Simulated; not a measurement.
# TiNi: spin order and energy

```
CELL_PARAMETERS angstrom
3.01500 0.00000 0.00000
0.00000 3.01500 0.00000
0.00000 0.00000 3.01500
ATOMIC_POSITIONS crystal
Ti 0.50000 0.50000 0.50000
Ni 0.00000 0.00000 0.00000
```

Atom numbers follow the list: Ti1, Ni2.

The cell is COD entry 1100132, as deposited and not checked against the literature; nothing was relaxed.

Computed with DFT, PBE, all-electron LAPW, scalar-relativistic.

The runs use a Γ-centred 12×12×12 k mesh, Fermi–Dirac smearing of 0.05 eV, basis error target 1 meV/atom. PBE unless a row says otherwise.

Energies are extrapolated to zero smearing; site moments are those inside atomic spheres.

| run | E − E(first) (meV/atom) | spin moment Ni2 (μB) | cell spin moment (μB) | gap (eV) | P (GPa) |
| --- | --- | --- | --- | --- | --- |
| ferromagnetic start | 0 | 0.00 | 0.00 | none | -0.7 |
| no spin polarisation | 0 | 0 | 0 | none | -0.7 |
| spin-orbit coupling on | – | – | 0.00 | none | -0.7 |

Cost: 3 timed runs behind this (inputs of 2 atoms) took 14 s to 9 min of wall time each, on one thread (processor not recorded). The program was a development build.
